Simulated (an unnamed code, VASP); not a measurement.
Given: the input of a run of the unnamed code on CdSe.

input.yaml

```yaml
crystal:
  lattice:
    - [0.0, 2.8351159683, 2.8351159683]
    - [2.8351159683, 0.0, 2.8351159683]
    - [2.8351159683, 2.8351159683, 0.0]
  atoms:
    - { symbol: Cd, position: [0.0, 0.0, 0.0] }
    - { symbol: Se, position: [0.5, 0.5, 0.5] }
hamiltonian:
  xc: r2scan
  pseudopotentials: { kind: paw }
kpoints:
  mp_grid: { grid: [8, 8, 8] }
scf:
  occupations: { method: fermi_dirac, width: 0.05 }
output:
  forces: true
  stress: true
  eigenvalues: true
```

Potentials or basis: unnamed-code PAW.

Command:

```console
$ dft run input.yaml --threads 2 --pin off --max-ram 5632MiB --backend cpu --events-out ev --progress --plain --runs-dir out
```

Question: Set up the same calculation for VASP 6.6.1. Potentials there: VASP PAW PBE potentials, release 64 (Cd, Se).

Answer: As run (the cutoff follows the program's own potentials):

Contents of POSCAR:

```
CdSe
1.0
    0.0000000000      2.8351159683      2.8351159683
    2.8351159683      0.0000000000      2.8351159683
    2.8351159683      2.8351159683      0.0000000000
Cd Se
1 1
Direct
    0.0000000000      0.0000000000      0.0000000000
    0.5000000000      0.5000000000      0.5000000000
```

File INCAR.step1:

```
SYSTEM = CdSe
ALGO = Normal
EDIFF = 1E-4
ENCUT = 520
GGA = PE
ISMEAR = -1
LASPH = .True.
LCHARG = .False.
LREAL = .False.
LWAVE = .True.
NBANDS = 16
NELM = 100
PREC = Accurate
SIGMA = 0.05
```

File INCAR.step2:

```
SYSTEM = CdSe
ALGO = Normal
EDIFF = 1E-6
ENCUT = 520
ISIF = 2
ISMEAR = -1
ISTART = 1
LASPH = .True.
LCHARG = .False.
LMIXTAU = .True.
LREAL = .False.
LWAVE = .False.
METAGGA = R2SCAN
NBANDS = 16
NELM = 100
PREC = Accurate
SIGMA = 0.05
```

File KPOINTS:

```
k-points
0
Gamma
  8 8 8
  0 0 0
```

Potentials or basis: VASP PAW PBE potentials, release 64 (Cd, Se).

Command:

```bash
$ cat potpaw_PBE.64/Cd/POTCAR potpaw_PBE.64/Se/POTCAR > POTCAR
$ cp INCAR.step1 INCAR
$ mpirun -np 1 vasp_std > vasp.out
$ cp INCAR.step2 INCAR
$ mpirun -np 1 vasp_std > vasp.out
```

Both were run:

|  | VASP | unnamed code | unnamed code less VASP |
| --- | --- | --- | --- |
| gap on the k mesh at the Fermi level (eV) | none | none | - |
| pressure (GPa) | 1.0 | 0.6 | -0.39 |

A gap of «none» marks a metal or a gap that the smearing closes. The two sets of potentials don't hold the same shells in valence.

Caveats: the PAW data sets were made with another functional, which shifts forces and pressure a little (VASP); the PAW data sets come from PBE, with cores solved anew for the run's functional, which leaves a small shift of forces and pressure (unnamed code).

Cost of the runs:

|  | unnamed code | VASP |
| --- | --- | --- |
| wall time | 1.3 s | not given |
| run on | 2 threads | 1 core |
| processor | Intel Xeon Platinum 8488C (Sapphire Rapids) | Intel Xeon 6975P-C (Granite Rapids) |
| launch command | `dft run input.yaml --threads 2 --pin off --max-ram 5632MiB --backend cpu --events-out ev --progress --plain --runs-dir out` | `mpirun -np 1 vasp_std > vasp.out` |

Each time is that of a single run on a host shared with other jobs, which can slow it. A run may also have computed things that aren't shown. The unnamed code was a development build. These times show the scale of the cost.
